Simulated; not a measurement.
**Notes on ScCuO2**

```
Cu Sc O
1.0
     3.24281    0.00000    0.00000
    -1.62140    2.80836    0.00000
     0.00000    0.00000   11.50304
Cu Sc O
2 2 4
Direct
  0.33330 0.66670 0.25000
  0.66660 0.33330 0.75000
  0.00000 0.00000 0.00000
  0.00000 0.00000 0.50000
  0.33330 0.66670 0.08941
  0.66660 0.33330 0.58941
  0.33330 0.66670 0.41059
  0.66670 0.33340 0.91059
```

Level: r2SCAN, collinear spin; 500 eV; 8×8×2 Γ-centred mesh; fermi-dirac occupations (width 0.1 eV); the program, fixed geometry.

The state carries no moments; the state need not be the lowest.

(1) Describe some of the short contacts.

(2) Which orbitals make up the band edges?

(3) What is the band gap?

(4) Is the cell too large or too small?

(5) Where is the largest force?

Origin: a database entry at a rescaled volume. Caveats: the input typed no starting moments.

Answers

(1) Cu–O at 1.85 Å: least valence density 0.80 e/Å³ and ELF 0.22 there. Sc–O at 2.14 Å: least valence density 0.46 e/Å³ and ELF 0.14 there. These are pseudo-fields; inside the PAW spheres they differ from the all-electron ones.

(2) Within 0.7 eV of the edges, the states project mainly on Cu d (73 %) and O p (16 %) below the gap and on Sc d (51 %) and Cu s (15 %) above it.

(3) The gap is 2.58 eV, direct at the points sampled. A semilocal functional usually gives too small a gap.

(4) The pressure is -4.6 GPa (compression positive), so with the atoms held at these fractions the cell would first shrink. The principal stresses -6.7, -3.5, -3.5 GPa differ, so its shape would change too.

(5) The largest is on O6 (and as large on other atoms): 0.07 eV/Å, components (0.00, 0.00, 0.07). It makes 1° with the line to a nearest neighbour, Cu2 at 1.85 Å, pointing towards it.

The run behind this (8 atoms in its input) took 2.5 min on one thread (processor not recorded). The program was a development build.
